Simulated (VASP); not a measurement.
BiClO:

```
CELL_PARAMETERS angstrom
3.88551 0.00000 0.00000
0.00000 3.88551 0.00000
0.00000 0.00000 7.34890
ATOMIC_POSITIONS crystal
Bi 0.50000 0.00000 0.32904
Bi 0.00000 0.50000 0.67096
Cl 0.00000 0.50000 0.14720
Cl 0.50000 0.00000 0.85280
O 0.00000 0.00000 0.50000
O 0.50000 0.50000 0.50000
```

* Program: VASP 6.6.1
* Task: relaxation of cell and atoms
* Functional: LDA
* Potentials or basis: VASP PAW LDA potentials, release 64 (Bi_d, Cl, O)
* Cutoff: 600 eV
* k mesh: 8 × 8 × 4
* Occupations: gaussian, width 0.03 eV
* Spin: no spin polarisation

At the start: pressure -2.9 GPa; volume 18.49 Å³/atom.

Question: How do energy, volume and symmetry change on relaxing?

Answer: Over 14 steps the energy falls by 6.5 meV/atom and the volume is 17.73 Å³/atom (-4.1 %); space group P4/nmm (No. 129, to 0.05 Å).

Step by step:
| step | energy change (eV) | largest force (eV/Å) | pressure (GPa) | volume (Å³) |
| --- | --- | --- | --- | --- |
| 1 | 0.0000 | 0.1164 | -2.90 | 110.95 |
| 2 | -0.0100 | 0.5991 | 2.51 | 105.67 |
| 3 | -0.0282 | 0.3100 | -0.04 | 107.97 |
| 4 | -0.0339 | 0.0927 | -0.04 | 107.48 |
| 5 | -0.0345 | 0.0482 | -0.06 | 107.26 |
| 6 | -0.0357 | 0.0528 | 0.00 | 107.07 |
| 7 | -0.0377 | 0.0654 | 0.15 | 106.49 |
| 8 | -0.0377 | 0.0664 | 0.19 | 106.40 |
| 9 | -0.0378 | 0.0625 | -0.41 | 106.76 |
| 10 | -0.0381 | 0.0493 | -0.15 | 106.59 |
| 11 | -0.0387 | 0.0164 | -0.13 | 106.44 |
| 12 | -0.0388 | 0.0116 | -0.07 | 106.33 |
| 13 | -0.0388 | 0.0113 | -0.04 | 106.34 |
| 14 | -0.0388 | 0.0059 | -0.04 | 106.39 |

Final structure:
```yaml
crystal:
  lattice:
    - [3.85625, 0.00000, 0.00000]
    - [0.00000, 3.85625, 0.00000]
    - [0.00000, 0.00000, 7.15445]
  atoms:
    - { symbol: Bi, position: [0.50000, 0.00000, 0.32472] }
    - { symbol: Bi, position: [0.00000, 0.50000, 0.67528] }
    - { symbol: Cl, position: [0.00000, 0.50000, 0.14464] }
    - { symbol: Cl, position: [0.50000, 0.00000, 0.85536] }
    - { symbol: O, position: [0.00000, 0.00000, 0.50000] }
    - { symbol: O, position: [0.50000, 0.50000, 0.50000] }
```

The LDA cell relaxation behind this (6 atoms in its input) took 6.2 min of wall time on 2 MPI ranks of Intel Xeon 6975P-C (Granite Rapids). Command: `mpirun -np 2 vasp_std > vasp.out`. The host was shared with other jobs, which can slow a run.
